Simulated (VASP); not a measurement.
A run of VASP 6.6.1:

File INCAR:

```
PREC = Accurate ; ENCUT = 600
EDIFF = 1E-7 ; ISMEAR = 0
SIGMA = 0.03 ; LREAL = F
LASPH = T ; NELM = 80
ALGO = Normal ; ISIF = 3
LWAVE = F ; LCHARG = F
GGA = PE ; IBRION = 2
NSW = 90 ; EDIFFG = -0.005
LATTICE_CONSTRAINTS = .TRUE. .TRUE. .FALSE.
```

The input KPOINTS:

```
Automatic mesh
0
Gamma
  12 12 1
```

File POSCAR:

```
WS2                                     
1.0
    3.1872567777      0.0000000000      0.0000000000
   -1.5936283888      2.7602453338      0.0000000000
    0.0000000000      0.0000000000     21.1250000000
  S               W             
     2     1
Direct
     0.3333333300000021    0.6666666699999979    0.4256141043553729
     0.3333333300000021    0.6666666699999979    0.5743858956446269
     0.6666666699999979    0.3333333300000021    0.5000000000000000
```

Potentials or basis: VASP PAW PBE potentials, release 64 (S, W_sv).

Run with:

```bash
$ cat potpaw_PBE.64/S/POTCAR potpaw_PBE.64/W_sv/POTCAR > POTCAR
$ mpirun -np 1 vasp_std > vasp.out
```

Hardware: 1 thread of Intel(R) Xeon(R) Platinum 8488C (Sapphire Rapids) (shared host).

Problem. How long does it take, and how much memory?

Solution. It took 120 s on 1 thread of Intel(R) Xeon(R) Platinum 8488C (Sapphire Rapids), on a shared host, peak memory 0.38 GiB. Counts: scf iterations 24, k points 19, ion steps 1.
